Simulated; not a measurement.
**Computed properties of CsHgF3**

```yaml
crystal:
  lattice:
    - [4.57000, 0.00000, 0.00000]
    - [0.00000, 4.57000, 0.00000]
    - [0.00000, 0.00000, 4.57000]
  atoms:
    - { symbol: Cs, position: [0.00000, 0.00000, 0.00000] }
    - { symbol: Hg, position: [0.50000, 0.50000, 0.50000] }
    - { symbol: F, position: [0.00000, 0.50000, 0.50000] }
    - { symbol: F, position: [0.50000, 0.00000, 0.50000] }
    - { symbol: F, position: [0.50000, 0.50000, 0.00000] }
```

Atom numbers follow the list: Cs1, Hg2, F3, F4, F5.

The conventional cell has a = 4.570 Å, b = 4.570 Å, c = 4.570 Å, α = 90.00°, β = 90.00°, γ = 90.00°. Cs (atom 1) is surrounded by 12 F at 3.23 Å. Around Hg (atom 2) lie 6 F at 2.29 Å. F (atom 3) has 2 Hg at 2.29 Å as nearest neighbours.

The cell is COD entry 1527533, as deposited and not checked against the literature; nothing was relaxed.

No spin–orbit coupling, which matters for the heavy atoms here.

Levels of theory: DFT, PBE, all-electron LAPW, scalar-relativistic; DFT, PBE, PAW with the program's default frozen-core files, scalar-relativistic; DFT, PBE, all-electron PAW with datasets made for the crystal, scalar-relativistic.

For LAPW: a Γ-centred 5×5×5 k mesh, Fermi–Dirac smearing of 0.03 eV, basis error target 0.5 meV/atom, no spin polarisation. PAW takes a cutoff of 420 eV at this cell. The crystal-made all-electron datasets (AE datasets) take a cutoff of 340 eV at this cell. The runs share mesh, smearing and spin set-up. Values come from LAPW unless marked.

Spin–orbit coupling is left out, which moves gradients at and beside heavy atoms by some per cent and at worst by a factor of two.

```yaml
Smallest_direct_gap_on_the_path: 2.82 eV
Field_gradients_Vzz_crystal-made_datasets: Cs1 0 (under 0.004), Hg2 0 (under 0.004), F3 12.66 (η = 0.00) in 10²¹ V/m²
Bader_charges_from_the_PAW_run: Cs1 +0.91, Hg2 +1.25, F3 -0.72 e
Band_gap: 0.67 eV, indirect from M (0.5, 0.5, 0) to Γ
Volume_per_atom: 19.09 Å³
```

(1) Give the computed value. Löwdin charges (with 0.21 e of the cell spilling out of the atomic basis, so their sizes and signs hang on that basis).

(2) Predict this quantity. Pressure at this cell.

## Answers

(1) Cs1 0.83, Hg2 1.44, F3 -0.69 e.

(2) 3.58 GPa.

Time and hardware: 3 timed runs behind this (inputs of 5 atoms) took 16 to 51 s of wall time each, on 2 threads (processor not recorded). The program was a development build.
